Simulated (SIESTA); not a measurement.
Runs of SIESTA 5.4.2 on ZrPbO3. It takes space group Amm2 (No. 38, orthorhombic). Conventional cell: a = 4.134 Å, b = 5.890 Å, c = 5.897 Å, α = 90.00°, β = 90.00°, γ = 90.00°. Pb (site symmetry mm2) has 12 O at 2.83 to 3.07 Å as nearest neighbours. Zr (site symmetry mm2) has 6 O at 2.06 to 2.11 Å as nearest neighbours. O (site symmetry mm2) has 2 Zr at 2.07 Å as nearest neighbours. O (site symmetry m) has 2 Zr at 2.06 to 2.11 Å as nearest neighbours. 

```csv
task,level,potentials or basis,k mesh,gap on the mesh (eV),pressure (GPa),V0 of scaled cells (Å³/atom),B0 (GPa),largest force (eV/Å)
band structure,LDA,"PseudoDojo 0.4 standard (LDA files), DZP (energy shift 0.003 Ry; two zetas on semicore shells)",7 × 7 × 7,(b),(a),-,-,0.98
equation of state,PBEsol,"PseudoDojo 0.4 standard (PBEsol files), DZP (energy shift 0.003 Ry; two zetas on semicore shells)",5 × 5 × 5,-,-,14.47,165,-
band structure,PBEsol,"PseudoDojo 0.4 standard (PBEsol files), DZP (energy shift 0.003 Ry; two zetas on semicore shells)",7 × 7 × 7,2.56,1.3,-,-,0.99
equation of state,LDA,"PseudoDojo 0.4 standard (LDA files), DZP (energy shift 0.003 Ry; two zetas on semicore shells)",5 × 5 × 5,-,-,14.14,176,-
```

Alike in all rows: no spin polarisation; cell as given; smearing fermi-dirac 0.05 eV; grid cutoff 800 Ry; energy shift 0.003 Ry.

Task: Estimate the missing entries.

Result: (a) -2.6; (b) 2.54.

Caveats: the basis of atomic orbitals isn't converged, which shifts pressures, moduli and gaps; spin-orbit coupling is left out, which as a rule narrows the gap of such compounds by several tenths of an eV (some runs); the mesh misses the band edges, which the band path finds closer together (some runs); the cell was scaled at fixed shape and fractional positions, which overstates the stiffness of a crystal with free parameters, most of all of layers and chains (some runs).

A k mesh can miss the band edges, and the runs leave out spin-orbit coupling on Pb, Zr.

Not every run made on this cell is shown here.

Wall time of the runs with 5 atoms in the input: LDA band structure, 2 min; PBEsol band structure, 2.1 min; LDA equation of state, 13 min; PBEsol equation of state, 22 min. They ran on one thread of Intel Xeon Platinum 8259CL (Skylake/Cascade Lake) or Intel Xeon Platinum 8488C (Sapphire Rapids). The times give a sense of scale, and aren't a controlled comparison. The hosts were shared, so the times are rough.
